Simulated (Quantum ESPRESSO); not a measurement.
# CaZn (Fm-3m) in Quantum ESPRESSO: equation of state, part 2 of 2

Quantum ESPRESSO 7.5. Earlier steps stand in the parts before.

### 5 Single point, PBE, 29.47 Å³/atom

pw.in reads:

```
&CONTROL
  calculation = 'scf'
  prefix = 'pwscf'
  outdir = './tmp'
  pseudo_dir = './pseudo'
  tprnfor = .true.
  tstress = .true.
  disk_io = 'nowf'
/
&SYSTEM
  ibrav = 0
  nat = 2
  ntyp = 2
  ecutwfc = 55
  ecutrho = 440
  nbnd = 22
  occupations = 'smearing'
  smearing = 'fd'
  degauss = 0.00367493
/
&ELECTRONS
  conv_thr = 4d-10
  electron_maxstep = 120
  mixing_beta = 0.5
/
ATOMIC_SPECIES
Zn    65.3800 Zn_pbe_v1.uspp.F.UPF
Ca    40.0780 Ca_pbe_v1.uspp.F.UPF
CELL_PARAMETERS angstrom
   0.0000000000    3.0887150000    3.0887150000
   3.0887150000    0.0000000000    3.0887150000
   3.0887150000    3.0887150000    0.0000000000
ATOMIC_POSITIONS crystal
Zn     0.5000000000    0.5000000000    0.5000000000
Ca     0.0000000000    0.0000000000    0.0000000000
K_POINTS automatic
8 8 8 0 0 0
```

Potentials or basis: SSSP 1.3 efficiency PBE.

Run with:

```console
OMP_NUM_THREADS=1 pw.x -in pw.in > pw.out
```

pw.out:

```text
This program is part of the open-source Quantum ESPRESSO suite
     for quantum simulation of materials; please cite
[... 9 lines left out ...]
     --------------------
     sticks:   dense  smooth     PW     G-vecs:    dense   smooth      PW
     Sum        2065    1039    313                62079    22075    3527

     Using Slab Decomposition

     bravais-lattice index     =            0
     lattice parameter (alat)  =       8.2545  a.u.
     unit-cell volume          =     397.7041 (a.u.)^3
     number of atoms/cell      =            2
     number of atomic types    =            2
     number of electrons       =        30.00
     number of Kohn-Sham states=           22
     kinetic-energy cutoff     =      55.0000  Ry
     charge density cutoff     =     440.0000  Ry
     scf convergence threshold =      4.0E-10
     mixing beta               =       0.5000
     number of iterations used =            8  plain     mixing
     Exchange-correlation= SLA  PW   PBE  PBE
                           (   1   4   3   4   0   0   0)

     celldm(1)=   8.254518  celldm(2)=   0.000000  celldm(3)=   0.000000
     celldm(4)=   0.000000  celldm(5)=   0.000000  celldm(6)=   0.000000

     crystal axes: (cart. coord. in units of alat)
               a(1) = (   0.000000   0.707107   0.707107 )
               a(2) = (   0.707107   0.000000   0.707107 )
               a(3) = (   0.707107   0.707107   0.000000 )

     reciprocal axes: (cart. coord. in units 2 pi/alat)
               b(1) = ( -0.707107  0.707107  0.707107 )
               b(2) = (  0.707107 -0.707107  0.707107 )
               b(3) = (  0.707107  0.707107 -0.707107 )

     PseudoPot. # 1 for Zn read from file:
     Zn_pbe_v1.uspp.F.UPF
     Pseudo is Ultrasoft, Zval = 20.0
     Generated by new atomic code, or converted to UPF format
     Using radial grid of  943 points,  6 beta functions with:
                l(1) =   0
                l(2) =   0
                l(3) =   1
                l(4) =   1
                l(5) =   2
                l(6) =   2
     Q(r) pseudized with  8 coefficients,  rinner =    1.100   1.100   1.100
                                                       1.100   1.100

     PseudoPot. # 2 for Ca read from file:
     Ca_pbe_v1.uspp.F.UPF
     Pseudo is Ultrasoft + core correction, Zval = 10.0
     Generated by new atomic code, or converted to UPF format
     Using radial grid of  845 points,  6 beta functions with:
[... 50 lines left out ...]
        k(   28) = (  -0.7071068   0.1767767  -0.0000000), wk =   0.0468750
        k(   29) = (  -0.7071068   0.3535534   0.0000000), wk =   0.0234375

     Dense  grid:    62079 G-vectors     FFT dimensions: (  60,  60,  60)

     Smooth grid:    22075 G-vectors     FFT dimensions: (  40,  40,  40)

     Check: negative core charge=   -0.000001

     Initial potential from superposition of free atoms

     starting charge      29.9944, renormalised to      30.0000
     Starting wfcs are   23 randomized atomic wfcs

     Self-consistent Calculation

     iteration #  1     ecut=    55.00 Ry     beta= 0.50
     Davidson diagonalization with overlap
     ethr =  1.00E-02,  avg # of iterations =  2.9

     Threshold (ethr) on eigenvalues was too large:
     Diagonalizing with lowered threshold

     Davidson diagonalization with overlap
     ethr =  1.41E-04,  avg # of iterations =  3.7

     total energy              =    -536.47073324 Ry
     estimated scf accuracy    <       0.04196615 Ry
[... 57 lines left out ...]
     iteration # 10     ecut=    55.00 Ry     beta= 0.50
     Davidson diagonalization with overlap
     ethr =  3.20E-12,  avg # of iterations =  2.6

     End of self-consistent calculation

          k = 0.0000 0.0000 0.0000 (  2733 PWs)   bands (ev):

  -119.6526 -73.8025 -73.8025 -73.8025 -34.9594 -15.9401 -15.9401 -15.9401
    -0.5797  -0.5797  -0.5416  -0.5416  -0.5416   0.6610   9.1098   9.1098
     9.1098   9.8241   9.8241  11.1466  11.1466  11.1466
[... 111 lines left out ...]
  -119.6526 -73.8025 -73.8025 -73.8025 -34.9554 -15.9771 -15.9689 -15.9547
    -0.5797  -0.5507  -0.5443  -0.4973  -0.4863   3.1650   5.9129   6.1556
     8.1019   9.2488  10.4772  10.8988  11.1943  11.5688

          k =-0.7071 0.0000 0.0000 (  2762 PWs)   bands (ev):

  -119.6526 -73.8025 -73.8025 -73.8025 -34.9553 -15.9846 -15.9581 -15.9581
    -0.5924  -0.5803  -0.5535  -0.4789  -0.4789   2.9685   5.6121   7.7165
     8.6520   8.6520  10.3682  10.7151  10.7151  10.7857

          k = 0.3536 0.1768 0.0000 (  2748 PWs)   bands (ev):
[... 31 lines left out ...]
  -119.6526 -73.8025 -73.8025 -73.8025 -34.9556 -15.9756 -15.9681 -15.9537
    -0.5733  -0.5410  -0.5261  -0.5218  -0.4880   3.0732   5.7462   6.3676
     7.6590  10.0759  10.1485  10.9639  11.0097  12.0705

          k =-0.7071 0.1768-0.0000 (  2730 PWs)   bands (ev):

  -119.6526 -73.8025 -73.8025 -73.8025 -34.9553 -15.9808 -15.9620 -15.9589
    -0.5859  -0.5645  -0.5478  -0.4927  -0.4789   3.0948   5.7645   6.9978
     7.6856   9.4759  10.5351  10.6670  10.7156  11.3634

          k =-0.7071 0.3536 0.0000 (  2740 PWs)   bands (ev):

  -119.6526 -73.8025 -73.8025 -73.8025 -34.9553 -15.9714 -15.9714 -15.9597
    -0.5811  -0.5404  -0.5276  -0.5276  -0.4789   3.2428   6.2297   6.2297
     7.0359  10.3365  10.3365  10.5630  10.7161  11.5679

     the Fermi energy is     6.5743 ev

!    total energy              =    -536.48916383 Ry
     estimated scf accuracy    <          4.5E-11 Ry
     smearing contrib. (-TS)   =      -0.00082002 Ry
     internal energy E=F+TS    =    -536.48834381 Ry

     The total energy is F=E-TS. E is the sum of the following terms:
     one-electron contribution =    -504.82937893 Ry
     hartree contribution      =     255.97943655 Ry
     xc contribution           =     -53.92195530 Ry
     ewald contribution        =    -233.71644613 Ry

     convergence has been achieved in  10 iterations

     Forces acting on atoms (cartesian axes, Ry/au):

     atom    1 type  1   force =     0.00000000   -0.00000000   -0.00000000
     atom    2 type  2   force =    -0.00000000    0.00000000    0.00000000

     Total force =     0.000000     Total SCF correction =     0.000000

     Computing stress (Cartesian axis) and pressure

          total   stress  (Ry/bohr**3)                   (kbar)     P=       -3.02
  -0.00002055   0.00000000   0.00000000           -3.02        0.00        0.00
   0.00000000  -0.00002055   0.00000000            0.00       -3.02        0.00
   0.00000000   0.00000000  -0.00002055            0.00        0.00       -3.02

=------------------------------------------------------------------------------=
   JOB DONE.
=------------------------------------------------------------------------------=
```

It took 32 s on 1 thread of AMD EPYC 7R13 (Zen 3), shared host; peak memory 0.28 GiB.

Results:

```yaml
Free_energy: -7299.3069 eV
Pressure: -0.3 GPa
Band_gap_on_the_k_mesh: none (metal or under the smearing width)
```

### 6 Single point, PBE, 30.06 Å³/atom

Changes to pw.in since step 5:

```diff
@@ -29,5 +29,5 @@
 CELL_PARAMETERS angstrom
-   0.0000000000    3.0887150000    3.0887150000
-   3.0887150000    0.0000000000    3.0887150000
-   3.0887150000    3.0887150000    0.0000000000
+   0.0000000000    3.1091706624    3.1091706624
+   3.1091706624    0.0000000000    3.1091706624
+   3.1091706624    3.1091706624    0.0000000000
 ATOMIC_POSITIONS crystal
```

Potentials or basis: SSSP 1.3 efficiency PBE.

Run with:

```console
OMP_NUM_THREADS=1 pw.x -in pw.in > pw.out
```

Run time: 35 s. Hardware: 1 thread of AMD EPYC 7R13 (Zen 3), shared host; peak memory 0.28 GiB.

The run converged. Its results:

```
Free energy            : -7299.3034 eV
Pressure               : -0.8 GPa
Band gap on the k mesh : none (metal or under the smearing width)
```

### 7 Single point, PBE, 30.65 Å³/atom

Changes to pw.in since step 6:

```diff
@@ -29,5 +29,5 @@
 CELL_PARAMETERS angstrom
-   0.0000000000    3.1091706624    3.1091706624
-   3.1091706624    0.0000000000    3.1091706624
-   3.1091706624    3.1091706624    0.0000000000
+   0.0000000000    3.1293606480    3.1293606480
+   3.1293606480    0.0000000000    3.1293606480
+   3.1293606480    3.1293606480    0.0000000000
 ATOMIC_POSITIONS crystal
```

Run with:

```console
OMP_NUM_THREADS=1 pw.x -in pw.in > pw.out
```

It took 30 s on 1 thread of AMD EPYC 7R13 (Zen 3), shared host; peak memory 0.29 GiB.

The run converged. Its results:

- Free energy: -7299.2963 eV
- Pressure: -1.2 GPa
- Band gap on the k mesh: none (metal or under the smearing width)

### 8 Single point, PBE, 31.23 Å³/atom

Changes to pw.in since step 7:

```diff
@@ -29,5 +29,5 @@
 CELL_PARAMETERS angstrom
-   0.0000000000    3.1293606480    3.1293606480
-   3.1293606480    0.0000000000    3.1293606480
-   3.1293606480    3.1293606480    0.0000000000
+   0.0000000000    3.1492934188    3.1492934188
+   3.1492934188    0.0000000000    3.1492934188
+   3.1492934188    3.1492934188    0.0000000000
 ATOMIC_POSITIONS crystal
```

Run with:

```console
OMP_NUM_THREADS=1 pw.x -in pw.in > pw.out
```

It took 30 s on 1 thread of AMD EPYC 7R13 (Zen 3), shared host; peak memory 0.3 GiB.

The run converged. Its results:

```
Free energy            : -7299.2861 eV
Pressure               : -1.6 GPa
Band gap on the k mesh : none (metal or under the smearing width)
```

### 9 Equation of state, PBE

Potentials or basis: SSSP 1.3 efficiency PBE.

This step only gathers the single runs of the series.

Results:

- Equilibrium volume: 29.21 Å³/atom
- Bulk modulus: 27 GPa
- Pressure derivative of the bulk modulus: 4.1

Energy against volume, from the lowest point:
```tsv
volume (Å³/atom)	energy (meV/atom)
27.699	7.00
28.288	2.38
28.877	0.12
29.467	0.00
30.056	1.78
30.646	5.31
31.235	10.39
```
